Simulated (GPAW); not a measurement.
# MgO (Fm-3m) in GPAW: notebook, part 2 of 2

GPAW 26.7.0. The steps go on from the part before.

### Step 4. Single point, PBE

File run.py:

```python
from ase.dft.bandgap import bandgap
from ase.io import read, write
from ase.units import GPa
from gpaw import GPAW, PW

atoms = read('POSCAR')

calc = GPAW(mode=PW(800),
            xc='PBE',
            kpts={'size': (11, 11, 11), 'gamma': True},
            occupations={'name': 'methfessel-paxton', 'order': 0, 'width': 0.013000000000000001},
            nbands=16,
            convergence={'density': 1e-05, 'energy': 1e-05},
            maxiter=150,
            txt='gpaw.txt')
atoms.calc = calc
energy = atoms.get_potential_energy()
forces = atoms.get_forces()
stress = atoms.get_stress()
calc.write('gs.gpw')
write('result.traj', atoms)
print(f'Energy: {energy:.6f} eV')
print('Forces (eV/A):')
print(forces.round(4))
print('Stress (GPa):', (stress / GPa).round(3))
print('Fermi level:', round(calc.get_fermi_level(), 4), 'eV')
print(f'Gap: {bandgap(calc)[0]:.4f} eV, direct: {bandgap(calc, direct=True)[0]:.4f} eV')
```

File POSCAR:

```
MgO
1.0
    0.0000000000      2.0970013927      2.0970013927
    2.0970013927      0.0000000000      2.0970013927
    2.0970013927      2.0970013927      0.0000000000
Mg O
1 1
Direct
    0.0000000000      0.0000000000      0.0000000000
    0.5000000000      0.5000000000      0.5000000000
```

Potentials or basis: GPAW PAW data sets (gpaw-data 1.2.1), pw.

On the command line:

```console
$ OMP_NUM_THREADS=1 python run.py
```

gpaw.txt:

```text
__  _  _
 | _ |_)|_||  |
 |__||  | ||/\| - 26.7.0

Input parameters:
  mode=PW(ecut=800.0),
  convergence={'density': 1e-05, 'energy': 1e-05},
  kpts=MonkhorstPack(size=(11, 11, 11), gamma=True),
  maxiter=150,
  nbands=16,
  occupations=Occupations(name='methfessel-paxton', order=0, width=0.013000000000000001),
  xc=XC(name='PBE')

Diagonalizing LCAO Hamiltonian
Converting LCAO to pw mode

              O

       Mg

Atoms  # Å, Bohr magnetons
|   | symbol |        x |        y |        z |    initial magnetic moments |
|---|--------|----------|----------|----------|-----------------------------|
| 0 |     Mg | 0.000000 | 0.000000 | 0.000000 | ( 0.0000,  0.0000,  0.0000) |
| 1 |      O | 2.097001 | 2.097001 | 2.097001 | ( 0.0000,  0.0000,  0.0000) |

Unit cell  # Å
| periodic |        x |        y |        z |  lengths |    angles |
|----------|----------|----------|----------|----------|-----------|
|      yes | 0.000000 | 2.097001 | 2.097001 | 2.965608 | 60.000000 |
|      yes | 2.097001 | 0.000000 | 2.097001 | 2.965608 | 60.000000 |
|      yes | 2.097001 | 2.097001 | 0.000000 | 2.965608 | 60.000000 |

Number of symmetries: 48
Symmetry operations  # r_c * U_cc + t_c -> r_c
|    | kind |            matrix            |
|----|------|------------------------------|
|  0 |  σ   |  1, 0, 0,  1, 0,-1,  1,-1, 0 |
|  1 |  C2  |  1, 0, 0,  1,-1, 0,  1, 0,-1 |
|  2 |  E   |  1, 0, 0,  0, 1, 0,  0, 0, 1 |
|  3 |  σ   |  1, 0, 0,  0, 0, 1,  0, 1, 0 |
|  4 |  C4  |  1, 0,-1,  1, 0, 0,  1,-1, 0 |
|  5 |  S6  |  1, 0,-1,  1,-1, 0,  1, 0, 0 |
|  6 |  σ   |  1, 0,-1,  0, 1,-1,  0, 0,-1 |
|  7 |  C3  |  1, 0,-1,  0, 0,-1,  0, 1,-1 |
|  8 |  S6  |  1,-1, 0,  1, 0, 0,  1, 0,-1 |
|  9 |  C4  |  1,-1, 0,  1, 0,-1,  1, 0, 0 |
| 10 |  C3  |  1,-1, 0,  0,-1, 1,  0,-1, 0 |
| 11 |  σ   |  1,-1, 0,  0,-1, 0,  0,-1, 1 |
| 12 |  σ   |  0, 1, 0,  1, 0, 0,  0, 0, 1 |
| 13 |  C4  |  0, 1, 0,  0, 1,-1, -1, 1, 0 |
| 14 |  C3  |  0, 1, 0,  0, 0, 1,  1, 0, 0 |
| 15 |  S6  |  0, 1, 0, -1, 1, 0,  0, 1,-1 |
| 16 |  C2  |  0, 1,-1,  1, 0,-1,  0, 0,-1 |
| 17 |  σ   |  0, 1,-1,  0, 1, 0, -1, 1, 0 |
| 18 |  S4  |  0, 1,-1,  0, 0,-1,  1, 0,-1 |
| 19 |  C4  |  0, 1,-1, -1, 1, 0,  0, 1, 0 |
| 20 |  C3  |  0, 0, 1,  1, 0, 0,  0, 1, 0 |
| 21 |  σ   |  0, 0, 1,  0, 1, 0,  1, 0, 0 |
| 22 |  S6  |  0, 0, 1,  0,-1, 1, -1, 0, 1 |
| 23 |  C4  |  0, 0, 1, -1, 0, 1,  0,-1, 1 |
| 24 |  S4  |  0, 0,-1,  1, 0,-1,  0, 1,-1 |
| 25 |  C3  |  0, 0,-1,  0, 1,-1,  1, 0,-1 |
| 26 |  C2  |  0, 0,-1,  0,-1, 0, -1, 0, 0 |
| 27 |  S6  |  0, 0,-1, -1, 0, 0,  0,-1, 0 |
| 28 |  S4  |  0,-1, 1,  1,-1, 0,  0,-1, 0 |
| 29 |  C4  |  0,-1, 1,  0, 0, 1, -1, 0, 1 |
| 30 |  C2  |  0,-1, 1,  0,-1, 0,  1,-1, 0 |
| 31 |  σ   |  0,-1, 1, -1, 0, 1,  0, 0, 1 |
| 32 |  C3  |  0,-1, 0,  1,-1, 0,  0,-1, 1 |
| 33 |  S6  |  0,-1, 0,  0, 0,-1, -1, 0, 0 |
| 34 |  S4  |  0,-1, 0,  0,-1, 1,  1,-1, 0 |
| 35 |  C2  |  0,-1, 0, -1, 0, 0,  0, 0,-1 |
[... 106 lines left out ...]
    Using partial waves for O as LCAO basis

Reference energy: -7490.497190  # eV

eigensolver:
  PPCG
  Converge bands: occupied
  niter=2

density mixing:
  MSR1-Mixer
  Pratt-step length: 0.05
  Maximum mixing coefficient: 0.75
  Old densities: 10
  SVD Regularization: 0.005
  Good broyden scale: 1.0
  Trust region scale: 1.0
  Backstep threshold: 4.0
  History deletion threshold: 6.0
  Fourier metric: weight=20.0, sigma=0.015

occupation numbers:
  Methfessel-Paxton:
    width: 0.0130  # eV
    order: 0

poisson solver:
  ecut: 6400.0  # eV

xc functional:
  name: PBE with 2 nearest neighbor stencil

convergence criteria:
- Maximum integral of absolute [dens]ity change: 1e-05 electrons / valence electron
- Maximum [total energy] change in last 3 cyles: 1e-05 eV / valence electron
- Maximum integral of absolute [eigenst]ate change: 4e-08 eV^2 / valence electron
maximum number of iterations: 150

SCF iterations
|iter     | |      energy | eigst |  dens |
|---------|-|-------------|-------|-------|
|iter:   1| |  -13.516536 | +0.17 |       |
|iter:   2| |  -13.159845 | -2.14 | -0.99 |
|iter:   3| |  -12.183760 | -1.37 | -1.04 |
|iter:   4| |  -12.189972 | -3.10 | -1.58 |
|iter:   5| |  -12.195715 | -3.07 | -1.85 |
|iter:   6| |  -12.195768 | -5.29 | -3.02 |
|iter:   7| |  -12.195785c| -6.18 | -3.40 |
|iter:   8| |  -12.195785c| -7.95c| -4.39 |
|iter:   9| |  -12.195785c| -8.21c| -5.14c|

Converged in 9 steps
Energy contributions relative to reference atoms: (reference = -7490.497190)

Energy contributions:
  Kinetic:          13.284714
  Coulomb:         -11.227278
  Zero:              0.191287
  External:          0.000000
  Xc:              -14.444509
  Entropy:           0.000000
  Spinorbit:         0.000000
  ----------------------------
  Free energy:     -12.195785
  Extrapolated:    -12.195785

dipole moment: (-6.014540, -6.014540, -6.014540)  # |e|*Ang

Fermi level: 5.689
Eigenvalues  # (at kpt = [0.000, 0.000, 0.000])
| band index |      eig [eV] | occ [0-2] |
|------------|---------------|-----------|
|          0 |       -67.346 |     2.000 |
|          1 |       -34.089 |     2.000 |
|          2 |       -34.089 |     2.000 |
|          3 |       -34.089 |     2.000 |
|          4 |       -12.274 |     2.000 |
|          5 |         5.010 |     2.000 |
[... 8 lines left out ...]
|         14 |        26.672 |     0.000 |
|         15 |        29.621 |     0.000 |

Gap: 4.895 eV
Transition (v -> c):
  (s=0, k=0, n=7, [0.00, 0.00, 0.00]) -> (s=0, k=0, n=8, [0.00, 0.00, 0.00])
No difference between direct/indirect transitions

Forces  # eV/Ang
|       x |        y |       z |
|---------|----------|---------|
| 0.00000 | -0.00000 | 0.00000 |  # Mg   0
| 0.00000 | -0.00000 | 0.00000 |  # O    1

Stress tensor  # eV/Ang^3
|         x |         y |         z |
|-----------|-----------|-----------|
| -0.043490 | -0.000000 | -0.000000 |
| -0.000000 | -0.043490 | -0.000000 |
| -0.000000 | -0.000000 | -0.043490 |

# Writing to gs.gpw (mode='')
```

stdout:

```text
Energy: -12.195785 eV
Forces (eV/A):
[[ 0. -0.  0.]
 [ 0. -0.  0.]]
Stress (GPa): [-6.968 -6.968 -6.968 -0.    -0.    -0.   ]
Fermi level: 5.6888 eV
Gap: 4.8946 eV, direct: 4.8946 eV
```

Wall time 7.7 s (1 thread of Intel Xeon 6975P-C (Granite Rapids), shared host); peak memory 0.15 GiB.

Results:

```yaml
Free_energy: -12.1958 eV
Pressure: 7.0 GPa
Band_gap_on_the_k_mesh: 4.89 eV, direct
```

Levels at points of the mesh, in eV from the valence-band top:
| k point | band 6 | band 7 | band 8 | band 9 | band 10 | band 11 |
| --- | --- | --- | --- | --- | --- | --- |
| (0.00, 0.00, 0.00) | 0.00 | 0.00 | 0.00 | 4.89 | 15.90 | 15.90 |

### Step 5. Single point, PBE

Changes to run.py since step 4:

```diff
@@ -10,3 +10,3 @@
             kpts={'size': (11, 11, 11), 'gamma': True},
-            occupations={'name': 'methfessel-paxton', 'order': 0, 'width': 0.013000000000000001},
+            occupations={'name': 'methfessel-paxton', 'order': 0, 'width': 0.014},
             nbands=16,
```

POSCAR is that of step 4.

On the command line:

```console
$ OMP_NUM_THREADS=1 python run.py
```

It took 7.9 s on 1 thread of Intel Xeon 6975P-C (Granite Rapids), shared host; peak memory 0.15 GiB.

Results (log left out):

* Free energy: -12.1958 eV
* Pressure: 7.0 GPa
* Band gap on the k mesh: 4.89 eV, direct

Levels at points of the mesh, in eV from the valence-band top:
| k point | band 5 | band 6 | band 7 | band 8 | band 9 | band 10 | band 11 | band 12 |
| --- | --- | --- | --- | --- | --- | --- | --- | --- |
| (0.00, 0.00, 0.00) | -17.28 | 0.00 | 0.00 | 0.00 | 4.89 | 15.90 | 15.90 | 15.90 |

### Step 6. Single point, PBE

Changes to run.py since step 5:

```diff
@@ -10,3 +10,3 @@
             kpts={'size': (11, 11, 11), 'gamma': True},
-            occupations={'name': 'methfessel-paxton', 'order': 0, 'width': 0.014},
+            occupations={'name': 'methfessel-paxton', 'order': 0, 'width': 0.015},
             nbands=16,
```

POSCAR is that of step 5.

Potentials or basis: GPAW PAW data sets (gpaw-data 1.2.1), pw.

On the command line:

```console
$ OMP_NUM_THREADS=1 python run.py
```

Wall time 7.8 s (1 thread of Intel Xeon 6975P-C (Granite Rapids), shared host); peak memory 0.15 GiB.

The run converged. Its results:

| Item | Value |
| --- | --- |
| Free energy | -12.1958 eV |
| Pressure | 7.0 GPa |
| Band gap on the k mesh | 4.89 eV, direct |

Levels at points of the mesh, in eV from the valence-band top:
```csv
k point,band 4,band 5,band 6,band 7,band 8,band 9,band 10,band 11,band 12
"(0.00, 0.00, 0.00)",-39.10,-17.28,0.00,0.00,0.00,4.89,15.90,15.90,15.90
```

### Step 7. The runs side by side

```tsv
task	level	potentials or basis	cell	smearing	eigensolver	optimizer	fmax	max steps	convergence	gap on the mesh (eV)	pressure (GPa)
relaxation of cell and atoms	BLYP	PAW data sets generated in the run's folder for this functional, pw	relaxed	fermi-dirac 0.05 eV	davidson	LBFGS	0.01 eV/Å	60	density=1e-05 forces=0.0001	4.66	0.0
single point	PBE	GPAW PAW data sets (gpaw-data 1.2.1), pw	as given	gaussian 0.012 eV	-	-	-	-	-	4.89	7.0
single point	PBE	GPAW PAW data sets (gpaw-data 1.2.1), pw	as given	gaussian 0.013 eV	-	-	-	-	-	4.89	7.0
single point	PBE	GPAW PAW data sets (gpaw-data 1.2.1), pw	as given	gaussian 0.014 eV	-	-	-	-	-	4.89	7.0
single point	PBE	GPAW PAW data sets (gpaw-data 1.2.1), pw	as given	gaussian 0.015 eV	-	-	-	-	-	4.89	7.0
```

Alike in all rows: no spin polarisation; k mesh 11 × 11 × 11; cutoff (eV) 800.

Caveats: the real-space grid changes only in steps as the cell moves (some runs).

Total energies depend on the potentials used, so only differences within one code and one set of settings carry meaning.

### Step 8. How close it comes

Step 3. Against the measured gap of MgO, 7.83 eV (quoted in “Electronic structure of alkaline earth and post-transition metal oxides”, 2009, arxiv:0908.1581), the calculated 4.89 eV is off by -2.94 eV. The value is that of PBE, without temperature or zero-point motion. Semilocal functionals fall short of measured gaps as a rule. The cell is a database's relaxed one, not the measured one, which moves gaps too.

Step 4. Against the measured gap of MgO, 7.83 eV (quoted in “Electronic structure of alkaline earth and post-transition metal oxides”, 2009, arxiv:0908.1581), the calculated 4.89 eV is off by -2.94 eV. The value is that of PBE, without temperature or zero-point motion. Semilocal functionals fall short of measured gaps as a rule. The cell is a database's relaxed one, not the measured one, which moves gaps too.

Step 5. A measured gap of MgO is 7.83 eV (quoted in “Electronic structure of alkaline earth and post-transition metal oxides”, 2009, arxiv:0908.1581); the calculated 4.89 eV misses it by -2.94 eV. The value is that of PBE, without temperature or zero-point motion. Semilocal functionals fall short of measured gaps as a rule. The cell is a database's relaxed one, not the measured one, which moves gaps too.

Step 6. A measured gap of MgO is 7.83 eV (quoted in “Electronic structure of alkaline earth and post-transition metal oxides”, 2009, arxiv:0908.1581); the calculated 4.89 eV misses it by -2.94 eV. The value is that of PBE, without temperature or zero-point motion. Semilocal functionals fall short of measured gaps as a rule. The cell is a database's relaxed one, not the measured one, which moves gaps too.
